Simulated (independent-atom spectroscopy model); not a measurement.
# Microprobe k-ratios of Cu₂O

Material: Cu₂O, density 6.147 g/cm³ (from a cell in the Crystallography Open Database). k-ratios are calculated against notional pure-element standards by Monte Carlo with 8000 tracks; absorption is included, secondary fluorescence is not, and H to Be give no line. Absorption of lines under 1 keV comes from tables that are poor there, so their k-ratios are uncertain by tens of per cent; lines near an edge of the matrix are ill-defined too.

Input settings:

```yaml
task: "epma"
elements: ["Cu", "O"]
counts: [2, 1]
density: 6.147   # g/cm^3
beam_energy: 25.0   # keV
take_off_angle: 52.5   # deg
```

Beam 25 keV at normal incidence, take-off angle 52.5°.

| line | mass share (%) | k-ratio | k / mass fraction | escaping fraction | mean depth (nm) |
| --- | --- | --- | --- | --- | --- |
| Cu Kα | 88.8 | 0.862 | 0.97 | 0.98 | 550 |
| O Kα | 11.2 | 0.0543 | 0.49 | 0.19 | 740 |

Run: 0.72 s of CPU time on 1 thread of Intel(R) Xeon(R) Processor @ 2.60GHz (shared host), peak memory 0.87 GiB. The time includes the standards where they had not yet been cached.
